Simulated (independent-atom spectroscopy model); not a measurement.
Calculated thin-foil intensities (RBEB ionisation, xraylib yields and rates) for an ideal detector. Only a fixed set of main lines is modelled (Kα, Kβ; from Sc Lℓ, Lη, Lα, Lβ1-4,6,15, Lγ1-3; from Gd Mα and Mβ, which are rough), and Siegbahn partners within 80 eV are merged at their weighted mean. Lines under 0.5 % are left out. Conditions: 300 keV beam, spectrum up to 20 keV.

**Question.** Every element of the compound shows at least one peak. Which elements are present, and in what ratio?

```
energy (keV)  relative intensity
       0.183                56.5
       1.686                 3.9
       1.762                 1.5
       1.922               100.0
       1.996                42.7
       2.035                0.61
       2.068                 6.4
       2.078                0.51
       2.347                0.87
      14.933                60.8
      16.734                 9.8
      17.013                 1.3
```

In this model the signal per atom, relative to the largest, is 0.283 for the peak at 0.183, 1.00 for the peak at 1.922.

**Answer.** YB₂. Assignments: 0.183 B Kα1,2, 1.686 Y Lℓ, 1.762 Y Lη, 1.922 Y Lα1,2, 1.996 Y Lβ1, 2.035 Y Lβ6, 2.068 Y Lβ3,4, 2.078 Y Lβ2,15, 2.347 Y Lγ2,3, 14.933 Y Kα1,2, 16.734 Y Kβ1,3, 17.013 Y Kβ2. Intensity over signal per atom gives B 56.5/0.283 ≈ 200, Y 100.0/1.00 ≈ 100, in the ratio 2 : 1.
